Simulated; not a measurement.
The system is SnSb (Stistaite).

```
Sb Sn
1.0
     2.15341    1.24327    3.57375
    -2.15341    1.24327    3.57375
     0.00000   -2.48655    3.57375
Sb Sn
1 1
Direct
  0.50000 0.50000 0.50000
  0.00000 0.00000 0.00000
```

- Program: an electronic-structure code
- Task: relaxation of cell and atoms
- Functional: PBEsol
- Dispersion: D3(BJ)
- Potentials or basis: all-electron LAPW, scalar-relativistic
- Basis error allowed: 0.001 eV/atom
- k mesh: 8 × 8 × 8
- Occupations: fermi-dirac, width 0.05 eV
- Spin: no spin polarisation

At the start: volume 28.70 Å³/atom.

Problem. Where does the relaxation end?

Solution. Over 5 steps the energy falls by 19.4 meV/atom and the volume is 27.06 Å³/atom (-5.7 %); space group Fm-3m (No. 225, to 0.05 Å).

The path:
| step | energy change (eV) | largest force (eV/Å) | volume (Å³) |
| --- | --- | --- | --- |
| 1 | 0.0000 | 0.0000 | 57.41 |
| 2 | -0.0217 | 0.0000 | 52.08 |
| 3 | -0.0385 | 0.0000 | 54.36 |
| 4 | -0.0388 | 0.0000 | 54.12 |
| 5 | -0.0388 | 0.0000 | 54.12 |

Final structure:
```xyz
2
Lattice="2.1230 1.2257 3.4667 -2.1230 1.2257 3.4667 0.0000 -2.4514 3.4667" Properties=species:S:1:pos:R:3 pbc="T T T"
Sb    0.0000    0.0000    5.2000
Sn    0.0000    0.0000    0.0000
```

Cost: the PBEsol+D3(BJ) cell relaxation behind this (2 atoms in its input) took 40 s on one thread of Arm Neoverse V2, with a peak memory of 0.43 GiB. Command: `dft run input.yaml --threads 1 --pin off --max-ram 3072MiB --backend cpu --events-out ev --progress --plain --runs-dir out`. The host was shared with other jobs. The program was a development build.
